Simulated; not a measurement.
## Spin-resolved density of states of GdAlGa (P-6m2)

Geometry: a structure from the Materials Project; nothing is relaxed.

Settings: PBE, 8×8×8 k mesh, Fermi–Dirac smearing of 0.1 eV. LAPW is all-electron LAPW. Site moments are integrated in spheres about the atoms. DFT+U (Dudarev's form): U = 3.0 eV on Gd f.

The run was typed so:

```yaml
crystal:
  lattice:
    - [4.4499260338, 0.0, 0.0]
    - [-2.2249630169, 3.8537489902, 0.0]
    - [0.0, 0.0, 3.714484]
  atoms:
    - { symbol: Gd, position: [0.6666666667, 0.3333333333, 0.0], spin: 7.0 }
    - { symbol: Al, position: [0.0, 0.0, 0.5] }
    - { symbol: Ga, position: [0.3333333333, 0.6666666667, 0.5] }
magnetization:
  spin_polarized: true
kpoints:
  mp_grid: { grid: [8, 8, 8] }
scf:
  occupations: { method: fermi_dirac, width: 0.1 }
hamiltonian:
  xc: pbe
  pseudopotentials: { kind: all_electron, lapw: { basis_error: 0.001 } }
  hubbard: { sites: [{ species: Gd, l: f, u_eff: 3 }] }
output:
  forces: true
  stress: true
  eigenvalues: true
  hubbard: { sites: [{ species: Gd, l: f }] }
  populations: true
  dos: { projected: true, de: 0.1, e_range: [-10, 8] }
```

Command: `dft run input.yaml --threads 2 --pin off --max-ram 6144MiB --backend cpu --events-out ev --progress --plain --runs-dir out`

Density of states, smoothed by a Gaussian of 0.15 eV:

| E − E_F (eV) | majority (states/eV/cell) | minority (states/eV/cell) |
| --- | --- | --- |
| -7.00 | 0.83 | 0.81 |
| -6.70 | 2.69 | 0.62 |
| -6.40 | 18.20 | 0.14 |
| -6.10 | 3.12 | 0.01 |
| -5.80 | 0.15 | 0.08 |
| -5.50 | 0.35 | 0.32 |
| -5.20 | 0.42 | 0.44 |
| -4.90 | 0.42 | 0.44 |
| -4.60 | 0.39 | 0.41 |
| -4.30 | 0.34 | 0.34 |
| -4.00 | 0.35 | 0.30 |
| -3.70 | 0.43 | 0.35 |
| -3.40 | 0.35 | 0.37 |
| -3.10 | 0.32 | 0.29 |
| -2.80 | 0.62 | 0.40 |
| -2.50 | 0.96 | 0.77 |
| -2.20 | 0.89 | 0.98 |
| -1.90 | 1.01 | 0.93 |
| -1.60 | 0.90 | 0.97 |
| -1.30 | 0.95 | 0.75 |
| -1.00 | 1.02 | 0.81 |
| -0.70 | 0.89 | 0.85 |
| -0.40 | 0.70 | 0.89 |
| -0.10 | 0.68 | 0.78 |
| 0.20 | 0.66 | 0.73 |
| 0.50 | 0.52 | 0.72 |
| 0.80 | 0.33 | 0.56 |
| 1.10 | 0.46 | 0.91 |
| 1.40 | 1.02 | 2.48 |
| 1.70 | 1.28 | 8.89 |
| 2.00 | 1.11 | 10.46 |
| 2.30 | 1.30 | 2.13 |
| 2.60 | 1.67 | 1.78 |
| 2.90 | 1.14 | 1.34 |
| 3.20 | 1.15 | 1.73 |
| 3.50 | 0.93 | 1.40 |
| 3.80 | 1.05 | 1.03 |
| 4.10 | 1.35 | 1.07 |
| 4.40 | 1.00 | 0.99 |

Q: What spin moment does the cell carry?

A: 7.20 μB. Site moments (μB): Gd1 7.13, Al2 -0.01, Ga3 -0.02.

Löwdin populations of d and f shells (filled inner shells left out):

| shell | up | down |
| --- | --- | --- |
| Gd1 5d | 1.32 | 1.04 |
| Gd1 4f | 6.99 | 0.03 |

Spin–orbit coupling is left out although heavy atoms are present. With open f shells a run can end in a state that isn't the lowest. These are results for the start and cell typed. The real compound can order otherwise, in a larger cell, or not at all, since semilocal functionals at zero temperature often overstate magnetism.

Timing: the run behind this (3 atoms in its input) took 71 s of wall time on 2 threads of Arm Neoverse V1, with a peak memory of 0.67 GiB. The host was shared, and the program was a development build.
